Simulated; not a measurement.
# Ionic part of the dielectric constant of CsH at 5 GPa, mode by mode

All numbers below come from DFT PBE, scalar-relativistic, plane waves, PAW. Settings: 420 eV plane-wave cutoff, Γ-centred 6×6×6 mesh, fixed occupations. No spin polarisation. Phonons by linear response, acoustic sum rule imposed.

It takes space group Pm-3m (No. 221, cubic). The conventional cell has a = 3.553 Å, b = 3.553 Å, c = 3.553 Å, α = 90.00°, β = 90.00°, γ = 90.00°. Cs (site symmetry m-3m) has 8 H at 3.08 Å as nearest neighbours. H (site symmetry m-3m) has 8 Cs at 3.08 Å as nearest neighbours.

Spin–orbit coupling is left out, which matters for heavy elements. Other phases may be more stable at this pressure. The run warned that the force constants aren't converged on this k mesh, so the frequencies and all that is formed from them are rough.

The primitive cell has V = 44.86 Å³ and ε∞,zz = 4.164. Each polar mode adds Δε = (4.92064×10⁷/V)·S/ν² along z, with S its oscillator strength in e²/amu, ν in cm⁻¹ and V in Å³.

**Question.** From these modes, find each Δε and ε0,zz.
```json
{"ν (cm⁻¹)": "498.7", "S_zz (e²/amu)": "1.387"}
```

**Answer.**
| ν (cm⁻¹) | Δε |
| --- | --- |
| 498.7 | 6.12 |

The sum is 6.118, so ε0,zz = 10.28; the run's tensor has 10.28.

**Question.** Where do the longitudinal modes lie for a wave vector along z?

**Answer.** At 784 cm⁻¹. The Lyddane–Sachs–Teller product Π(ν_LO/ν_TO)² = 2.47 matches ε0/ε∞ = 2.47.

This CsCl-type form isn't the usual stable structure of the compound at low pressure.

The PBE phonon run behind this took 12 s (wall time) on one thread (processor not recorded). The program was a development build.
